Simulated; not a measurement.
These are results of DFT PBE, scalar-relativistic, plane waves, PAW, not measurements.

Settings: cutoff 420 eV, Γ-centred mesh 12×12×12 on the computed 4-atom cell, Gaussian smearing of 0.10 eV; no spin polarisation.

```
Ag Au
1.0
    -1.99961    2.13930    3.81145
     1.99961   -2.13930    3.81145
     1.94665    2.08634   -3.81145
Ag Au
1 3
Direct
  0.02955 0.02955 0.00000
  0.74978 0.24978 0.50000
  0.23503 0.73503 0.50000
  0.48563 0.48563 0.00000
```

(1) Is this geometry at equilibrium? Which atom feels the largest force?

(2) Give all forces and the stress.

Spin–orbit coupling is left out, which can shift energies with elements as heavy as these.

Results:

(1) It isn't. Atom 1 (Ag) feels (0.00, 0.00, -3.15) eV/Å, 3.149 eV/Å in size.

(2)
```
atom Fx Fy Fz
 Ag1  0.000  0.000  -3.149
 Au2  0.000  0.000   0.727
 Au3  0.000  0.000   2.091
 Au4  0.000  0.000   0.331
```
Stress (GPa, compression positive):
```
30.36  0.72  0.00
 0.72 21.50  0.00
 0.00  0.00 27.78
```

The PBE single point behind this (4 atoms in its input) took 67 s (wall time) on one thread (processor not recorded). The program was a development build.
